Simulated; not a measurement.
## Clamped-ion strain scan in ZrZnN$_{2}$

These are results of an electronic-structure code, DFT PBE, scalar-relativistic, plane waves, PAW, not measurements. Settings: plane waves to 420 eV, k-mesh 9×9×6 (Γ-centred), Gaussian smearing 0.05 eV. No spin polarisation. Energies are free energies at this smearing, counted from the undisturbed cell; pressure is positive in compression.

Reference structure (as given, not relaxed at this level; it stands at 2.4 GPa, and it needn't be the usual structure):

```yaml
crystal:
  lattice:
    - [3.28126, 0.00000, 0.00000]
    - [-1.64063, 2.84165, 0.00000]
    - [0.00000, 0.00000, 5.28227]
  atoms:
    - { symbol: Zr, position: [0.00000, 0.00000, 0.00213] }
    - { symbol: Zn, position: [0.66667, 0.33333, 0.45003] }
    - { symbol: N, position: [0.33333, 0.66667, 0.26049] }
    - { symbol: N, position: [0.66667, 0.33333, 0.81732] }
```

The cell is strained by ε times the Voigt pattern (1, 1, 0, 0, 0, 0) (xx, yy, zz, yz, xz, xy; engineering shear) with fractional coordinates fixed.

```
      ε  ΔE (meV/atom)
-0.1500         1382.4
-0.1125          718.8
-0.0750          300.8
 0.0000            0.0
 0.0375           37.4
 0.0750          158.8
 0.1125          340.9
 0.1500          565.2
```

Time and hardware: 8 of the runs behind this (PBE single point; inputs of 4 atoms) needed 6.3 to 12 s of wall time each (median 7.8 s), on one thread (processor not recorded). Launch command: `dft run input.yaml --threads 1 --pin off --max-ram 1228MiB --backend cpu --events-out ev --progress --plain --runs-dir out`. The program was a development build.
